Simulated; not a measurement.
# BiAu2

Method: PBE, scalar-relativistic; no spin polarisation; PAW, 420 eV, 6×6×6 k-mesh, Gaussian smearing of 0.05 eV. The datasets are the program's generated set soft_2.

```xyz
6
Lattice="0.0000 4.0421 4.0421 4.0421 0.0000 4.0421 4.0421 4.0421 0.0000" Properties=species:S:1:pos:R:3 pbc="T T T"
Bi    4.0421    4.0421    4.0421
Bi    6.0631    6.0631    6.0631
Au    1.0105    1.0105    1.0105
Au    1.0105    3.0315    3.0315
Au    3.0315    3.0315    1.0105
Au    3.0315    1.0105    3.0315
```

The chain of runs began from a cell as deposited in COD, expanded in volume.

The geometry was relaxed with PBE and stays fixed; the gap of the first row includes a band path, the others are on their meshes. A negative pressure means that the level wants a smaller cell.

```json
{"level": "PBE", "k-mesh": "6×6×6", "gap (eV)": "metal", "P (GPa)": "0.0", "rough cost (core-min)": "–"}
```

Give the gap and the pressure for PBE with spin–orbit coupling (6×6×6).

Gap zero (metallic), pressure 0.1 GPa; cost about 90 core-seconds.

And under r²SCAN (6×6×6, 500 eV): gap, pressure?

Gap zero (metallic), pressure -2.2 GPa; cost roughly 22 core-seconds.

And under LDA (6×6×6): gap, pressure?

Gap zero (metallic), pressure -8.4 GPa; cost about 8 core-seconds.

Give the gap and the pressure for PBEsol (6×6×6).

Gap zero (metallic), pressure -5.6 GPa; cost of the order of 8 core-seconds.

**Reading the ladder.**

To first order a pressure P at this geometry moves the equilibrium volume by ΔV/V ≈ P/B0, with B0 = 102 GPa from PBE's equation of state: r²SCAN −2.24/102.1 = −2.2 %, about 21.5 Å³/atom; PBEsol −5.55/102.1 = −5.4 %, about 20.8 Å³/atom; LDA −8.45/102.1 = −8.3 %, about 20.2 Å³/atom (from 22.01). These are estimates, not relaxations, and those over 6 % overshoot where the cell shrinks, since it stiffens.

The pressures rise from LDA over PBEsol to PBE. The gradient terms favour an uneven density and so weaken the binding; PBEsol's are smaller than PBE's, and LDA has none.

Pressures are a third of the stress tensor's trace; costs are rough, on shared cores (Arm Neoverse V2).
